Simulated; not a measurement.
Input of a run:

The input input.yaml:

```yaml
crystal:
  lattice:
    - [0.0, 2.7475, 3.04]
    - [2.59, 0.0, 3.04]
    - [2.59, 2.7475, 0.0]
  atoms:
    - { symbol: Tl, position: [0.0, 0.0, 0.0] }
    - { symbol: F, position: [0.5, 0.5, 0.5] }
kpoints:
  mp_grid: { grid: [8, 8, 8] }
scf:
  occupations: { method: gaussian, width: 0.05 }
hamiltonian:
  xc: rpbe
  pseudopotentials: { kind: all_electron, lapw: { basis_error: 0.001 } }
output:
  forces: true
  stress: true
  eigenvalues: true
```

Potentials or basis: all-electron LAPW, scalar-relativistic.

The run is started by

```bash
$ dft run input.yaml --threads 1 --pin off --max-ram 3072MiB --backend cpu --events-out ev --progress --plain --runs-dir out
```

Question: Predict the pressure.

Answer: 6.6 GPa.

Question: What does it give for the band gap on the k mesh?

Answer: 2.08 eV, direct.

Stress tensor (GPa, compression positive):
```
11.02  0.00  0.00
 0.00  6.40  0.00
 0.00  0.00  2.45
```

Caveat: spin-orbit coupling is left out, which as a rule narrows the gap of such compounds by several tenths of an eV. A k mesh can miss the band edges.

Run time: the RPBE single point behind this (2 atoms in its input) took 19 s (wall time) on one thread of Arm Neoverse V2, with a peak memory of 0.44 GiB. The host was shared with other jobs. The program was a development build.
